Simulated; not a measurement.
Set up this calculation, as the native input.

```
Task                : single point
Functional          : PBE
Potentials or basis : built-in PAW
Cutoff              : 420 eV (not typed: the program's choice for these potentials)
k mesh              : 7 × 7 × 7
Occupations         : fermi-dirac, width 0.05 eV
Spin                : no spin polarisation
```

Crystal: SnPt3.

```
CELL_PARAMETERS angstrom
4.00000 0.00000 0.00000
0.00000 4.00000 0.00000
0.00000 0.00000 4.00000
ATOMIC_POSITIONS crystal
Pt 0.50000 0.50000 0.00000
Pt 0.50000 0.00000 0.50000
Pt 0.00000 0.50000 0.50000
Sn 0.00000 0.00000 0.00000
```

The input as run:

input.yaml

```yaml
crystal:
  lattice:
    - [4.0, 0.0, 0.0]
    - [0.0, 4.0, 0.0]
    - [0.0, 0.0, 4.0]
  atoms:
    - { symbol: Pt, position: [0.5, 0.5, 0.0] }
    - { symbol: Pt, position: [0.5, 0.0, 0.5] }
    - { symbol: Pt, position: [0.0, 0.5, 0.5] }
    - { symbol: Sn, position: [0.0, 0.0, 0.0] }
hamiltonian:
  xc: pbe
  pseudopotentials: { kind: paw }
kpoints:
  mp_grid: { grid: [7, 7, 7] }
scf:
  occupations: { method: fermi_dirac, width: 0.05 }
output:
  forces: true
  stress: true
  eigenvalues: true
```

Potentials or basis: built-in PAW.

Command:

```sh
$ dft run input.yaml --threads 2 --pin off --max-ram 5120MiB --backend cpu --events-out ev --progress --plain --runs-dir out
```

It gave:

The pressure is 10.1 GPa and the band gap on the k mesh is none (metal or under the smearing width).

Wall time 5.5 s on 2 threads of Intel(R) Xeon(R) CPU @ 2.80GHz (Skylake/Cascade Lake), on a shared host, peak memory 0.41 GiB.
